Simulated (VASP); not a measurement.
Wanted: the native input for a VASP 6.6.1 run.

```
Task                   : single point
Functional             : PBEsol
Potentials or basis    : VASP PAW PBE potentials, release 64 (Cu, Pd)
Cutoff                 : 520 eV
k mesh                 : 12 × 12 × 12
Occupations            : fermi-dirac, width 0.08 eV
Spin                   : no spin polarisation
Dipole correction      : no
Further INCAR settings : ALGO = Fast; EDIFF = 1e-07; NBANDS = 18
```

The structure of CuPd lies in POSCAR:

```
CuPd
1.0
    2.9804171700      0.0000000000      0.0000000000
    0.0000000000      2.9804171700      0.0000000000
    0.0000000000      0.0000000000      2.9804171700
Cu Pd
1 1
Direct
    0.0000000000      0.0000000000      0.0000000000
    0.5000000000      0.5000000000      0.5000000000
```

The cell comes from a database or a generator and needn't be the stable form of this composition.

One way to write it, as run:

INCAR

```
SYSTEM = CuPd
PREC     = Accurate       ! precision mode
ENCUT    = 520            ! plane-wave cutoff, eV
EDIFF    = 1E-7           ! SCF threshold, eV
ISMEAR   = -1             ! smearing method
SIGMA    = 0.08           ! smearing width, eV
LREAL    = .FALSE.        ! projectors in reciprocal space
LASPH    = .TRUE.         ! aspherical terms in the spheres
NELM     = 100            ! most SCF steps
ALGO     = Fast           ! electronic algorithm
ISIF     = 2              ! what is computed and relaxed
LWAVE    = .FALSE.        ! write WAVECAR
LCHARG   = .FALSE.        ! write CHGCAR
GGA      = PS             ! functional
NBANDS   = 18             ! bands
```

KPOINTS

```
regular mesh
0
G
  12 12 12
  0 0 0
```

Potentials or basis: VASP PAW PBE potentials, release 64 (Cu, Pd).

Run with:

```sh
$ cat potpaw_PBE.64/Cu/POTCAR potpaw_PBE.64/Pd/POTCAR > POTCAR
$ mpirun -np 1 vasp_std > vasp.out
```

Results of the run:

* Pressure: -3.2 GPa
* Band gap on the k mesh: none (metal or under the smearing width)

Caveat: the PAW data sets were made with another functional, which shifts forces and pressure a little.

Run time: 25 s on 1 thread of Intel(R) Xeon(R) Platinum 8488C (Sapphire Rapids), on a shared host, peak memory 0.17 GiB.
